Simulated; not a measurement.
**Convergence of LiCd with the plane-wave cutoff**

These are results of an electronic-structure code, DFT PBE, scalar-relativistic, plane waves, PAW, not measurements.

```
CELL_PARAMETERS angstrom
0.00000 3.33242 3.33242
3.33242 0.00000 3.33242
3.33242 3.33242 0.00000
ATOMIC_POSITIONS crystal
Li 0.25000 0.25000 0.25000
Li 0.00000 0.00000 0.00000
Cd 0.75000 0.75000 0.75000
Cd 0.50000 0.50000 0.50000
```

```
Γ-centred k-mesh               : 12×12×12
occupation rule                : Gaussian smearing, 0.1 eV
spin treatment                 : unpolarised
valence charge of the PAW sets : Li 3, Cd 20
```

The atoms are held and the plane-wave cutoff is swept. Energies are extrapolated to zero smearing and count from the reference run, 600 eV. The cell isn't necessarily relaxed at this level. Pressure is positive in compression and holds a correction for the finite cutoff (Pulay stress).

**Question.** One run gave ΔE = 64.7 meV/atom and P = 1.13 GPa. Which plane-wave cutoff did it use, of 200, 250, 300, 350, 420, 500?

**Answer.** 300 eV. All runs:

| cutoff (eV) | ΔE (meV/atom) | P (GPa) | plane waves at Γ |
| --- | --- | --- | --- |
| 200 | 6611 | -2.04 | 531 |
| 250 | 812 | 2.51 | 645 |
| 300 | 64.7 | 1.13 | 893 |
| 350 | 3.34 | 1.12 | 1067 |
| 420 | 1.07 | 1.12 | 1459 |
| 500 | 0.15 | 1.12 | 1893 |
| 600 | 0.00 | 1.12 | 2445 |

Timing: 7 timed runs behind this (PBE single point; inputs of 4 atoms) needed 1.7 to 5.2 s of wall time each (median 2.5 s), on 2 threads (processor not recorded). The program was a development build.
